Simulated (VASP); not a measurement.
Here is a VASP 6.6.1 calculation.

File INCAR:

```
  ALGO = Fast
  EDIFF = 1E-7
  ENCUT = 520
  GGA = PE
  ISIF = 2
  ISMEAR = 0
  LASPH = True
  LCHARG = False
  LREAL = False
  LWAVE = False
  NBANDS = 20
  NELM = 60
  PREC = Accurate
  SIGMA = 0.1
```

File KPOINTS:

```
k-points
0
Gamma
  14 14 14
```

Contents of POSCAR:

```
TaRu
1.0
    3.1736664295      0.0000000000      0.0000000000
    0.0000000000      3.1736664295      0.0000000000
    0.0000000000      0.0000000000      3.1736664295
Ta Ru
1 1
Direct
    0.5000000000      0.5000000000      0.5000000000
    0.0000000000      0.0000000000      0.0000000000
```

Potentials or basis: VASP PAW PBE potentials, release 64 (Ta_pv, Ru_pv).

Run with:

```bash
$ cat potpaw_PBE.64/Ta_pv/POTCAR potpaw_PBE.64/Ru_pv/POTCAR > POTCAR
$ mpirun -np 1 vasp_std > vasp.out
```

Task: Estimate the pressure.

Result: 0.1 GPa.

Task: What does it give for the band gap on the k mesh?

Result: None (metal or under the smearing width).

Spin-orbit coupling is left out, which matters for the levels of Ta.

Cost: the PBE single point behind this (2 atoms in its input) took 49 s (wall time) on one MPI rank of Intel Xeon Platinum 8375C (Ice Lake). The host was shared, so the time is rough.
